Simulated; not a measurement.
# InGa3N4: a fit and a missing row

InGa3N4, P3m1, a = 3.264 Å, c = 10.713 Å. The structure is a Materials Project entry; whether it is the stable form wasn't checked. The program: PBEsol, PAW, 420 eV, Γ-centred 12×12×4 mesh on 8 atoms, Gaussian smearing 0.02 eV; no spin polarisation. Shape and atoms are relaxed at each volume; pressure is positive in compression.

```
V (Å³/atom) P (GPa)
     10.873    28.60
     11.244    19.62
     11.614    11.99
     11.985     5.51
     12.356     0.00
     12.726    -4.68
     13.097        ?
     13.591   -13.03
```

Task: Take V0 = 12.356 Å³/atom, fit the third-order Birch–Murnaghan form to the other rows, and predict the missing pressure.

Result: With the Eulerian strain f = ½[(V0/V)^(2/3) − 1] and y = P/[3f(1 + 2f)^(5/2)], the form is the line y = B0 + 1.5 B0 (B0′ − 4) f. Rows (f, y): 0.04449, 173.2; 0.03244, 172.3; 0.02108, 171.0; 0.01027, 170.0; -0.00974, 168.2; -0.03077, 165.4. Means f = 0.01129, y = 170.02; Σ(Δf)² = 0.003858, ΣΔfΔy = 0.3960; the slope is their ratio. y = 168.9 + 102.7 f GPa, so B0 = 168.9 GPa and B0′ = 4 + 2 × (102.7)/(3 × 168.9) = 4.41. At V = 13.097, f = -0.01904, y = 166.94 and P = -8.65 GPa. The run gave -8.65 GPa, the same to the digits shown.

Wall time of the runs with 8 atoms in the input, where recorded: PBEsol cell relaxation, 57 s on 4 threads; PBEsol fixed-volume relaxation (7 runs), 65 s to 1.8 min each on 2 threads. They ran on Arm Neoverse V1. Each time covers all that its run computed. The hosts were shared, and the program was a development build.
